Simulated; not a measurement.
AlRh:

```xyz
2
Lattice="2.9773 0.0000 0.0000 0.0000 2.9773 0.0000 0.0000 0.0000 2.9773" Properties=species:S:1:pos:R:3 pbc="T T T"
Rh    1.4887    1.4887    1.4887
Al    0.0000    0.0000    0.0000
```

The cell comes from a database or a generator and needn't be the stable form of this composition.

```yaml
Program: an electronic-structure code
Task: relaxation of cell and atoms
Functional: B3LYP
Potentials_or_basis: built-in PAW
Cutoff: "420 eV (not typed: the program's choice for these potentials)"
k_mesh: 5 × 5 × 5
Occupations: fermi-dirac, width 0.05 eV
Spin: no spin polarisation
```

At the start: volume 13.20 Å³/atom.

Task: Where does the relaxation end?

Result: It ends after 4 steps and the volume is 13.51 Å³/atom (+2.4 %); space group Pm-3m (No. 221, to 0.05 Å).

The path:
| step | energy change (eV) | largest force (eV/Å) | volume (Å³) |
| --- | --- | --- | --- |
| 1 | 0.0000 | 0.0000 | 26.39 |
| 2 | -0.0087 | 0.0000 | 27.11 |
| 3 | -0.0089 | 0.0000 | 27.02 |
| 4 | -0.0092 | 0.0000 | 27.02 |

Final structure:
```xyz
2
Lattice="3.0008 0.0000 0.0000 0.0000 3.0008 0.0000 0.0000 0.0000 3.0008" Properties=species:S:1:pos:R:3 pbc="T T T"
Rh    1.5004    1.5004    1.5004
Al    0.0000    0.0000    0.0000
```

Caveat: the k mesh is coarse (spacing up to 0.42 Å⁻¹), so the values aren't converged, least of all with exact exchange; the plane-wave basis is chosen anew once the cell has moved, so the energies of steps on either side of that aren't comparable; the PAW data sets come from PBE, with cores solved anew for the run's functional, which leaves a small shift of forces and pressure.

Run time: the B3LYP cell relaxation behind this (2 atoms in its input) took 20 s of wall time on one NVIDIA H100 GPU, with 2 threads of AMD EPYC 7R13 (Zen 3). The host was shared, so the time is rough. The program was a development build.
